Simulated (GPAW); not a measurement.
Runs of GPAW 26.7.0 on Co. The structure is hexagonal, space group P6_3/mmc (No. 194). The conventional cell has a = 2.472 Å, b = 2.472 Å, c = 4.021 Å, α = 90.00°, β = 90.00°, γ = 120.00°. Around Co (site symmetry -6m2) lie 12 Co at 2.47 Å. 

```csv
task,level,potentials or basis,cell,k mesh,optimizer,fmax,max steps,band path,band points,gap on the mesh (eV),pressure (GPa),moment (μB),relaxed volume (Å³/atom)
relaxation of cell and atoms,PBE,"GPAW PAW data sets (gpaw-data 1.2.1), pw",relaxed,9 × 9 × 5,LBFGS,0.05 eV/Å,60,-,-,none,0.1,3.08,10.80
relaxation of cell and atoms,PBEsol+D4,"PAW data sets generated in the run's folder for this functional, pw",relaxed,9 × 9 × 5,BFGS,0.01 eV/Å,60,-,-,none,-0.1,3.03,10.23
single point,PBE,"GPAW PAW data sets (gpaw-data 1.2.1), pw",as given,12 × 12 × 7,-,-,-,-,-,none,4.8,(b),-
relaxation of cell and atoms,PBEsol,"PAW data sets generated in the run's folder for this functional, pw",relaxed,9 × 9 × 5,BFGS,0.02 eV/Å,40,-,-,none,-0.1,3.05,(a)
band structure,optPBE-vdW,"GPAW PAW data sets (gpaw-data 1.2.1), pw",as given,9 × 9 × 5,-,-,-,"GMKGALHA,LM,KH",60,-,-,3.05,-
```

Alike in all rows: spin collinear, ferromagnetic start; cutoff (eV) 600; smearing fermi-dirac 0.05 eV.

Q: Estimate the missing entries.

A: (a) 10.37; (b) 3.21.

Caveats: each step starts from the last one's moments, so a moment once lost doesn't come back (some runs); the real-space grid changes only in steps as the cell moves (some runs); pairwise dispersion overbinds metals, which lowers pressure and volume (some runs); the PAW data sets were made with another functional, which shifts forces and pressure a little (some runs).

A gap of «none» marks a metal or a gap under the smearing width.

Wall time of the runs with 2 atoms in the input: optPBE-vdW band structure, 25 s; PBE cell relaxation, 48 s; PBE single point, 69 s; PBEsol+D4 cell relaxation, 75 s; PBEsol cell relaxation, 84 s. They ran on one thread of Arm Neoverse V1 or Intel Xeon 6975P-C (Granite Rapids). The times give a sense of scale, and aren't a controlled comparison. The hosts were shared with other jobs, which can slow a run.
